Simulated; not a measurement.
Density of states of a Ga3Ni2 cell (a random packing after short dynamics, relaxed), per eV and atom, broadened by Gaussian smearing of width 0.1 eV and averaged over bins of 0.3 eV, from 8 eV under the Fermi level at most up to where the solved bands end.

Level of theory: DFT PBE, scalar-relativistic, plane waves, PAW.

Settings: cutoff 420 eV, Γ-centred mesh 3×3×3 on the computed 20-atom cell, Gaussian smearing of 0.10 eV; collinear spin from starting moments 0 0 0 0 0 0 0 0 0 0 0 0 2 2 2 2 2 2 2 2 μB.

```xyz
20
Lattice="6.7631 -0.0676 0.1197 -0.0730 6.6028 -0.3447 0.1206 -0.3125 6.4600" Properties=species:S:1:pos:R:3 pbc="T T T"
Ga    3.1637    3.1231    3.9874
Ga    0.7304    6.1455    0.3124
Ga    2.6290    0.5132    2.6998
Ga    5.0893    0.9938    4.0692
Ga    3.8988    2.0968    0.1257
Ga    6.1240    2.1242    1.7275
Ga    3.6032    5.6021    5.4727
Ga    1.2453    0.7972    5.1379
Ga    6.2806    4.3901    3.1833
Ga    4.9873    4.5068    0.7855
Ga    2.0705    4.2037    1.7968
Ga    0.8600    3.2928    5.8685
Ni    0.2637    0.1342    2.8875
Ni    1.6404    5.0801    4.2178
Ni    1.6430    1.9201    0.9762
Ni    5.9625    5.7701    5.1234
Ni    4.0570    5.2943    3.0310
Ni    4.7165    0.2309    1.3921
Ni    0.9061    2.5578    3.5302
Ni    5.2052    3.2381    5.0214
```

```tsv
E − E_F (eV)	total	Ni 3d	Ga 4p	Ga 4s	Ni 4s
-7.90	0.244	0.009	0.088	0.123	0.019
-7.60	0.240	0.010	0.089	0.117	0.021
-7.30	0.278	0.014	0.100	0.138	0.022
-7.00	0.169	0.011	0.057	0.088	0.010
-6.70	0.302	0.026	0.101	0.154	0.016
-6.40	0.203	0.022	0.067	0.102	0.009
-6.10	0.243	0.030	0.085	0.110	0.014
-5.80	0.205	0.030	0.069	0.094	0.008
-5.50	0.250	0.051	0.084	0.101	0.010
-5.20	0.295	0.072	0.091	0.115	0.012
-4.90	0.244	0.065	0.078	0.085	0.012
-4.60	0.325	0.085	0.145	0.064	0.026
-4.30	0.307	0.084	0.149	0.041	0.027
-4.00	0.369	0.126	0.167	0.043	0.027
-3.70	0.422	0.178	0.174	0.039	0.024
-3.40	0.580	0.304	0.208	0.035	0.025
-3.10	0.884	0.541	0.274	0.035	0.021
-2.80	1.281	0.934	0.277	0.034	0.016
-2.50	1.666	1.361	0.233	0.030	0.015
-2.20	1.726	1.477	0.183	0.025	0.013
-1.90	1.831	1.611	0.159	0.023	0.012
-1.60	1.740	1.555	0.132	0.022	0.010
-1.30	1.789	1.590	0.139	0.028	0.012
-1.00	1.079	0.874	0.143	0.034	0.011
-0.70	0.592	0.410	0.128	0.034	0.008
-0.40	0.421	0.236	0.133	0.033	0.009
-0.10	0.474	0.226	0.180	0.040	0.013
0.20	0.370	0.150	0.150	0.047	0.010
0.50	0.332	0.118	0.136	0.054	0.012
0.80	0.334	0.105	0.131	0.070	0.016
1.10	0.416	0.120	0.169	0.092	0.020
1.40	0.362	0.094	0.158	0.076	0.020
```

The columns after the total are the largest Löwdin projections on the valence shells of the potentials, so they needn't add up, and the weight of a shell that a potential lacks goes to other orbitals. The cell has no gap on the mesh.

The relaxation stopped before its thresholds.

The k mesh is coarse.

Cost: 2 runs of about 23 core-minutes in all (earlier runs that led there not counted), on Intel Xeon Platinum 8375C (Ice Lake) (shared hosts).